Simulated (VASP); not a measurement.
Te$_{2}$W (strained database structure), PBE single-point calculation: the unnamed code's output and VASP's

```
Te W
1.0
     3.46646    0.00000    0.00000
    -1.73323    3.00205    0.00000
     0.00000    0.00000   14.35100
Te W
4 2
Direct
  0.33333 0.66667 0.37740
  0.66667 0.33333 0.62260
  0.66667 0.33333 0.87737
  0.33333 0.66667 0.12263
  0.33333 0.66667 0.74998
  0.66667 0.33333 0.25002
```

The unnamed code printed

```
SCF 1 converged in 8 iterations: F = -48689.735976 eV  dr2 = 1.74e-8
  greatest PAW one-centre occupation: 0.999 electrons in one spin orbital (limit 2), on the W atom at site 5 (counted from 0), in its partial waves of l = 0
NSCF: frozen V_eff on 7 k-points
SCF converged after 8 iterations
Free energy (F): -48689.735976 eV
Harris-Foulkes:  -48689.735976 eV  (|F-HF|=1.06e-8)
Internal energy: -48689.735976 eV  (E = F + TS)
E sigma→0 (E₀):  -48689.735976 eV
Fermi energy:    13.423018 eV
--- Per-component energies (eV) ---
  E_band       = -1198.095727
  E_kinetic    = 1630.479236
  E_local      = -7200.123414  (includes V_loc(G=0)·N_el)
  E_nonlocal   = -1236.437543
  E_hartree    = 4139.899757
  E_xc         = -1033.643176
  E_vxc        = -897.927538  (∫ρ·V_xc dr)
  E_paw        = -35777.122845  (= ΣΔE_a)
  E_vpaw       = -1773.886306  (= ΣTr[D̂ρ^β])
  E_aug_tail   = -0.000848  (compensation charges beyond the density's cutoff)
  E_ewald      = -9212.787143
  E_smearing   = -0.000000  (= −TS)
  E_closure    = 0.000000  (closes the sum)
  Σ components = -48689.735976   (vs F -48689.735976, Δ=0.00e0)
--- Forces (eV/Å), atoms counted from 1 ---
  atom   1  Te     0.00000000     0.00000000     0.29013100
  atom   2  Te    -0.00000000    -0.00000000    -0.29013100
  atom   3  Te     0.00000000    -0.00000000     0.29029631
  atom   4  Te    -0.00000000     0.00000000    -0.29029631
  atom   5  W      0.00000000     0.00000000     0.00012943
  atom   6  W      0.00000000    -0.00000000    -0.00012943
  max |Σ_I F_I| component: 5.55e-17 eV/Å
--- Stress (GPa, compression-positive) ---
        5.454142       0.000000       0.000000
        0.000000       5.454142      -0.000000
        0.000000       0.000000       3.659656
  P = ⅓ Tr σ = 4.8560 GPa (48.560 kbar)
--- Band table (eV; the first three rows and the last of 38) ---
  k-point 0: bands = ["-60.8754", "-60.8754", "-25.1810", "-25.1810", "-25.1090", "-25.1090", "-25.1090", "-25.1090", "-23.7583", "-23.7583", "-23.7582", "-23.7582", "-23.7455", "-23.7455", "-23.7454", "-23.7454", "-23.6970", "-23.6970", "-23.6961", "-23.6961", "-23.6903", "-23.6891", "-23.6821", "-23.6809", "-23.6807", "-23.6807", "-23.6800", "-23.6800", "-0.5251", "-0.3059", "0.5440", "0.9312", "6.4896", "7.5703", "9.6003", "11.1732", "11.1732", "11.1846", "11.1846", "11.7681", "12.0530", "12.1104", "12.1104", "12.1392", "12.1392", "12.7965", "16.1757", "16.1757", "16.2697", "16.2697", "16.3912"]
  k-point 1: bands = ["-60.8754", "-60.8754", "-25.1810", "-25.1810", "-25.1090", "-25.1090", "-25.1090", "-25.1090", "-23.7583", "-23.7583", "-23.7583", "-23.7583", "-23.7454", "-23.7454", "-23.7454", "-23.7454", "-23.6966", "-23.6966", "-23.6966", "-23.6966", "-23.6897", "-23.6897", "-23.6815", "-23.6815", "-23.6804", "-23.6804", "-23.6804", "-23.6804", "-0.4315", "-0.4313", "0.7504", "0.7507", "6.9330", "6.9336", "10.5641", "10.5647", "11.1788", "11.1788", "11.1788", "11.1788", "12.1248", "12.1248", "12.1248", "12.1248", "12.6294", "12.6300", "16.2046", "16.2046", "16.2047", "16.2047", "16.5102"]
  k-point 2: bands = ["-60.8751", "-60.8751", "-25.1826", "-25.1826", "-25.1167", "-25.1167", "-25.1114", "-25.1114", "-23.7568", "-23.7567", "-23.7566", "-23.7565", "-23.7463", "-23.7462", "-23.7444", "-23.7443", "-23.6972", "-23.6963", "-23.6956", "-23.6947", "-23.6897", "-23.6890", "-23.6812", "-23.6809", "-23.6808", "-23.6800", "-23.6800", "-23.6793", "-0.4154", "-0.1962", "0.6208", "1.0010", "6.6163", "7.6954", "9.5678", "10.8907", "10.9106", "11.2623", "11.2790", "11.4714", "11.8094", "11.9509", "11.9859", "12.0444", "12.4864", "12.7218", "15.8197", "15.8836", "15.8920", "15.9493", "16.1502"]
  k-point 37: bands = ["-60.8703", "-60.8703", "-25.2063", "-25.2063", "-25.2004", "-25.2004", "-25.1854", "-25.1854", "-23.7449", "-23.7449", "-23.7434", "-23.7434", "-23.7411", "-23.7411", "-23.7295", "-23.7295", "-23.7038", "-23.7038", "-23.7037", "-23.7037", "-23.6680", "-23.6679", "-23.6667", "-23.6667", "-23.6664", "-23.6664", "-23.6576", "-23.6576", "2.3561", "2.3561", "2.5201", "2.5201", "7.6943", "7.6943", "7.9169", "7.9170", "8.6464", "8.6466", "9.2023", "9.2023", "9.9207", "9.9207", "10.8115", "10.8115", "12.8586", "12.8587", "14.2266", "14.2266", "14.7942", "14.7946", "15.8639"]
```

Each program uses its own PAW datasets. VASP's cell holds 52 valence electrons and the unnamed code's 92. The unnamed code's stress includes a Pulay correction; VASP's doesn't.

Task: What does VASP give for the same cell and level of theory?

Result: gap between bands v and c 0.77 eV; least direct gap 1.20 eV; pressure 4.9 GPa; largest force 0.31 eV/Å.

From OUTCAR

```
k-points           NKPTS =     38   k-points in BZ     NKDIM =     38   number of bands    NBANDS=     35

   NELECT =      52.0000    total number of electrons

   dimension x,y,z NGX =    28 NGY =   28 NGZ =  108
   dimension x,y,z NGXF=    56 NGYF=   56 NGZF=  216

  energy-cutoff  :      520.00
  volume of cell :      149.34
      direct lattice vectors                 reciprocal lattice vectors
     3.466463391  0.000000000  0.000000000     0.288478454  0.166553113  0.000000000
    -1.733231696  3.002045358  0.000000000     0.000000000  0.333106226  0.000000000
     0.000000000  0.000000000 14.351002498     0.000000000  0.000000000  0.069681543

 k-points in reciprocal lattice and weights: KPOINTS created by Atomic Simulation Env
   0.00000000  0.00000000  0.00000000       0.003
   0.08333333 -0.00000000  0.00000000       0.021
   0.16666667 -0.00000000  0.00000000       0.021
   0.25000000  0.00000000  0.00000000       0.021
   0.33333333  0.00000000  0.00000000       0.021
   0.41666667  0.00000000  0.00000000       0.021
   0.50000000  0.00000000  0.00000000       0.010
   0.08333333  0.08333333  0.00000000       0.021
   ...

 E-fermi :   8.4924

 k-point     1 :       0.0000    0.0000    0.0000
  band No.  band energies     occupation
      1     -65.8811      2.00000
      2     -65.8810      2.00000
      3     -30.1438      2.00000
      4     -30.1438      2.00000
      5     -30.0462      2.00000
      6     -30.0462      2.00000
      7     -30.0462      2.00000
      8     -30.0462      2.00000
      9      -5.4541      2.00000
     10      -5.2373      2.00000
     11      -4.3763      2.00000
     12      -3.9921      2.00000
     13       1.5629      2.00000
     14       2.6422      2.00000
     15       4.6738      2.00000
     16       6.2378      2.00000
     17       6.2378      2.00000
     18       6.2491      2.00000
     19       6.2491      2.00000
     20       6.8380      2.00000
     21       7.1317      2.00000
     22       7.1767      2.00000
     23       7.1767      2.00000
     24       7.2052      2.00000
     25       7.2052      2.00000
     26       7.8716      2.00000
     27      11.2507      0.00000
     28      11.2507      0.00000
     29      11.3437      0.00000
     30      11.3437      0.00000
     31      11.4721      0.00000
     32      11.4721      0.00000
     33      11.6749      0.00000
     34      11.6749      0.00000
     35      13.1516      0.00000

 k-point     2 :       0.0833   -0.0000    0.0000
  band No.  band energies     occupation
      1     -65.8808      2.00000
      2     -65.8807      2.00000
      3     -30.1420      2.00000
      4     -30.1420      2.00000
      5     -30.0549      2.00000
      6     -30.0549      2.00000
      7     -30.0482      2.00000
      8     -30.0482      2.00000
      9      -5.3442      2.00000
     10      -5.1274      2.00000
     11      -4.2995      2.00000
     12      -3.9222      2.00000
     13       1.6896      2.00000
     14       2.7674      2.00000
     15       4.6410      2.00000
     16       5.9552      2.00000
     17       5.9749      2.00000
     18       6.3270      2.00000
     19       6.3436      2.00000
     20       6.5416      2.00000
     21       6.8792      2.00000
     22       7.0173      2.00000
     23       7.0520      2.00000
     24       7.1116      2.00000
     25       7.5633      2.00000
     26       7.7969      2.00000
     27      10.8919      0.00000
     28      10.9614      0.00000
     29      10.9651      0.00000
     30      11.0265      0.00000
     31      11.2292      0.00000
     32      11.3343      0.00000
     33      11.4686      0.00000
     34      11.4885      0.00000
     35      13.5964      0.00000

 ...

  Total        5.0881239      5.0881239      3.5093377     -0.0000000      0.0000000      0.0000000
  in kB       54.5861104     54.5861104     37.6486694     -0.0000000      0.0000000      0.0000000
  external PRESSURE =      48.9402968 kB  Pullay stress =       0.0000000 kB

 POSITION                                       TOTAL-FORCE (eV/Angst)
 -----------------------------------------------------------------------------------
      0.00000      2.00136      5.41614        -0.000000     -0.000000      0.308958
      1.73323      1.00068      8.93486        -0.000000      0.000000     -0.308958
      1.73323      1.00068     12.59120        -0.000000      0.000000      0.309113
      0.00000      2.00136      1.75980         0.000000     -0.000000     -0.309113
      0.00000      2.00136     10.76303        -0.000000     -0.000000      0.000128
      1.73323      1.00068      3.58797         0.000000      0.000000     -0.000128
 -----------------------------------------------------------------------------------
    total drift:                               -0.000000      0.000000     -0.000000

  FREE ENERGIE OF THE ION-ELECTRON SYSTEM (eV)
  ---------------------------------------------------
  free  energy   TOTEN  =       -38.7462477967 eV

  energy  without entropy=      -38.7462477967  energy(sigma->0) =      -38.74624780
```

Cost: the PBE single point behind this (6 atoms in its input) took 4.4 min (wall time) on one MPI rank of Intel Xeon Platinum 8488C. Command: `mpirun -np 1 vasp_std`. The host was shared with other jobs.
